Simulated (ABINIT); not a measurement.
TlF, 2 atoms in the cell. The typed cell holds 2 atoms: a = 3.879 Å, b = 3.936 Å, c = 3.970 Å, α = 59.46°, β = 60.51°, γ = 59.54°. The cell comes from a database or a generator and needn't be the stable form of this composition. The cell isn't the ideal one: cell strained at random at fixed volume.

```yaml
Program: ABINIT 10.8.3 (patched build)
Task: Berry-phase polarisation
Functional: LDA-Teter
Potentials_or_basis: JTH PAW LDA v2.0
Cutoff: 626 eV
k_mesh: 6 × 6 × 6
Occupations: fixed
Spin: no spin polarisation
Fine-grid_cutoff: 1224.51 eV
```

Potentials or basis: JTH PAW LDA v2.0.

Launch:

```console
$ abinit run.abi > log 2>&1
```

Hardware: 1 thread of Arm Neoverse V1, with other jobs on the host.

**Question.** Estimate the wall time of this run.

**Answer.** Wall time 5.5 min on 1 thread of Arm Neoverse V1, with other jobs on the host, peak memory 0.24 GiB. Counts: scf iterations 38, mpi ranks 1, k points 216, bands 10, plane waves 1537.
